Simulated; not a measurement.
RbAu: the effect of functional

The system is RbAu.

```xyz
2
Lattice="4.0980 0.0000 0.0000 0.0000 4.0980 0.0000 0.0000 0.0000 4.0980" Properties=species:S:1:pos:R:3 pbc="T T T"
Au    0.0000    0.0000    0.0000
Rb    2.0490    2.0490    2.0490
```

Alike in all runs:

```yaml
Program: an electronic-structure code
Task: band structure
Potentials_or_basis: all-electron LAPW, scalar-relativistic
Cutoff: 131 eV (chosen from the basis error)
Basis_error_allowed: 0.001 eV/atom
k_mesh: 7 × 7 × 7
Occupations: fermi-dirac, width 0.05 eV
Spin: no spin polarisation
```

Q: One run gave: pressure -0.8 GPa. Which functional did it use?
A. LDA
B. PBEsol
C. r2SCAN

A: B.

| functional | pressure (GPa) |
| --- | --- |
| PBEsol | -0.8 |
| LDA | -2.3 |
| r2SCAN | 0.0 |

Cost: 3 timed runs behind this (inputs of 2 atoms) took 14 to 20 s of wall time each, on one thread of Intel Xeon at 2.7 GHz. The hosts were shared, so the times are rough. The program was a development build.
